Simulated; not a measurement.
Does relaxation matter for the field gradients of Cu8SiSe6?

Start: a structure deposited in the COD.

Space group Pmn2_1 (No. 31); a = 7.2835, b = 7.2185, c = 10.2281 Å.

| site | Wyckoff | site symmetry | x | y | z |
| --- | --- | --- | --- | --- | --- |
| Si | 2a | m.. | 0.0000 | 0.2500 | 0.5000 |
| Cu3 | 4b | 1 | 0.1900 | 0.1210 | 0.1500 |
| Cu7 | 4b | 1 | 0.1890 | 0.1140 | 0.8400 |
| Cu11 | 2a | m.. | 0.0000 | 0.7500 | 0.4800 |
| Cu13 | 4b | 1 | 0.2180 | 0.5390 | 0.2500 |
| Cu17 | 2a | m.. | 0.0000 | 0.6300 | 0.0390 |
| Se19 | 2a | m.. | 0.0000 | 0.4900 | 0.6300 |
| Se21 | 2a | m.. | 0.0000 | 0.7830 | 0.2600 |
| Se23 | 4b | 1 | 0.2440 | 0.7480 | 0.8780 |
| Se27 | 2a | m.. | 0.0000 | 0.0100 | 0.6300 |
| Se29 | 2a | m.. | 0.0000 | 0.2770 | 0.0000 |

One atom of each set is listed.

All values are calculated (DFT, PBE, plane waves and PAW, scalar-relativistic, 420 eV cutoff, Γ-centred 4×4×3 k-points, Fermi–Dirac smearing 0.01 eV), not measured.

The largest force at the start is 1.5 eV/Å. Relaxing the ions at fixed cell moves them by 0.305 Å at most (atom 22, Se) and 0.218 Å rms.

| site | moved (Å) | first shell before | first shell after | V_zz before (10²¹ V/m²) | η before |
| --- | --- | --- | --- | --- | --- |
| Si | 0.084 | 4 Se at 2.18–2.24 Å | 4 Se at 2.25–2.28 Å | -0.65 | 0.01 |
| Cu3 | 0.281 | 3 Se at 2.35–2.56 Å; also 3 Cu at 2.73–3.00 Å, 1 Se at 3.02 Å | 3 Se at 2.37–2.51 Å; also 4 Cu at 2.74–3.10 Å, 1 Se at 3.06 Å | 3.59 | 0.71 |
| Cu7 | 0.197 | 4 Se at 2.44–2.70 Å; also 4 Cu at 2.73–2.85 Å | 4 Se at 2.43–2.73 Å; also 3 Cu at 2.69–2.98 Å | -2.01 | 0.50 |
| Cu11 | 0.210 | 3 Se at 2.26–2.42 Å | 3 Se at 2.42–2.61 Å; also 2 Cu at 2.69 Å | 4.33 | 0.37 |
| Cu13 | 0.279 | 3 Se at 2.37–2.47 Å; also 2 Cu at 2.75–2.76 Å | 3 Se at 2.45–2.54 Å; also 3 Cu at 2.63–2.74 Å | 4.49 | 0.37 |
| Cu17 | 0.291 | 4 Se at 2.52–2.58 Å; also 2 Cu at 2.76 Å | 4 Se at 2.41–2.58 Å; also 2 Cu at 2.63 Å | -1.16 | 0.16 |
| Se19 | 0.130 | 1 Si at 2.18 Å, 3 Cu at 2.40–2.42 Å | 1 Si at 2.25 Å, 3 Cu at 2.42–2.54 Å | 12.48 | 0.23 |
| Se21 | 0.305 | 6 Cu at 2.26–2.52 Å | 6 Cu at 2.42–2.50 Å | -9.21 | 0.16 |
| Se23 | 0.114 | 1 Si at 2.24 Å, 4 Cu at 2.47–2.70 Å | 1 Si at 2.27 Å, 4 Cu at 2.46–2.60 Å | 14.46 | 0.37 |
| Se27 | 0.140 | 1 Si at 2.18 Å, 5 Cu at 2.42–2.66 Å | 1 Si at 2.28 Å, 5 Cu at 2.51–2.73 Å | 9.04 | 0.21 |
| Se29 | 0.170 | 5 Cu at 2.35–2.58 Å | 5 Cu at 2.37–2.43 Å | -5.64 | 0.49 |

Q: How do the gradients change?

A: 

```tsv
site	V_zz after	η after	change of V_zz
Si	0.83	0.30	–
Cu3	3.88	0.30	+0.29
Cu7	1.63	0.74	–
Cu11	-2.93	0.97	–
Cu13	3.31	0.32	-1.18
Cu17	-1.89	0.47	-0.73
Se19	14.89	0.26	+2.41
Se21	6.67	0.04	–
Se23	14.76	0.26	+0.30
Se27	13.04	0.13	+4.00
Se29	4.96	0.20	–
```

The largest change of V_zz along a kept axis is on Se27, from 9.04 to 13.04. The whole tensor moves most on Se21, by 8.80 along its most changed direction. In per cent, |V_zz| changes by -26 to +63 on Cu, +2 to +44 on Se (all sites that start above 0.5, bar those whose gradient vanishes or changes sign or whose main axis turns by over 40°). Where |V_zz| stays above 0.1 and the axes keep their order, η moves most on Cu3, from 0.71 to 0.30. On Se21, Se29, Cu11, Cu7, Si the largest principal value lies along another axis in the second run, so the two V_zz can't be compared directly.

Semilocal functionals underestimate gradients at Cu(I) with two or three neighbours, in Cu₂O by a fifth to nearly a half.
Before: With a gap of 0.2 eV on this mesh, small gradients can still move by 0.1 × 10²¹ V/m² or more as the k-mesh gets denser.
After: With a gap of 0.4 eV on this mesh, small gradients can still move by 0.1 × 10²¹ V/m² or more as the k-mesh gets denser.

Run times: of two timed runs behind this (inputs of 30 atoms), the shorter took 6.2 min of wall time and the longer 26 min, on 4 threads of Arm Neoverse N1. Launch command: `dft run input.yaml --threads 4 --pin off --max-ram 8192MiB --backend cpu --events-out ev --progress --plain --runs-dir out`. The hosts were shared, and the program was a development build.
